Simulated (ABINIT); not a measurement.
Crystal: Te2Pd (Merenskyite).

```
Te Pd
1.0
     4.03650    0.00000    0.00000
    -2.01825    3.49571    0.00000
     0.00000    0.00000    5.12620
Te Pd
2 1
Direct
  0.66667 0.33333 0.75000
  0.33333 0.66667 0.25000
  0.00000 0.00000 0.00000
```

Base run:

* Program: ABINIT 10.8.3 (patched build)
* Functional: revPBE
* Potentials or basis: JTH PAW PBE v2.0
* Cutoff: 626 eV
* k mesh: 8 × 8 × 5
* Occupations: fermi-dirac, width 0.05 eV
* Spin: no spin polarisation

Its results: band gap on the k mesh none (metal or under the smearing width); pressure 9.2 GPa; largest force 1.136 eV/Å.

**Question.** After a change of settings the same cell gave: band gap on the k mesh none (metal or under the smearing width); pressure 9.8 GPa; largest force 1.159 eV/Å. Which change was it?
A. functional from revPBE to SOGGA
B. functional from revPBE to LDA-PZ; potentials or basis from JTH PAW PBE v2.0 to JTH PAW LDA v2.0
C. functional from revPBE to WC
D. functional from revPBE to RPBE

**Answer.** D.

Caveats: the PAW data sets were made with another functional, which shifts forces and pressure a little; spin-orbit coupling is left out, which moves the levels of the heavy elements; the cell's inner coordinates are idealised or old, which leaves forces on the atoms.

Runs at the PBE level aren't shown here.

Time and hardware: 7 timed runs behind this (inputs of 3 atoms) took 34 s to 4 min of wall time each (median 3.3 min), on one thread of Intel Xeon 6975P-C (Granite Rapids). For example: RPBE band structure, 2.6 min; LDA-PZ band structure, 3.3 min; revPBE band structure, 3.3 min; WC band structure, 3.6 min; SOGGA band structure, 4 min. This isn't a like-for-like benchmark. The hosts were shared, so the times are rough.
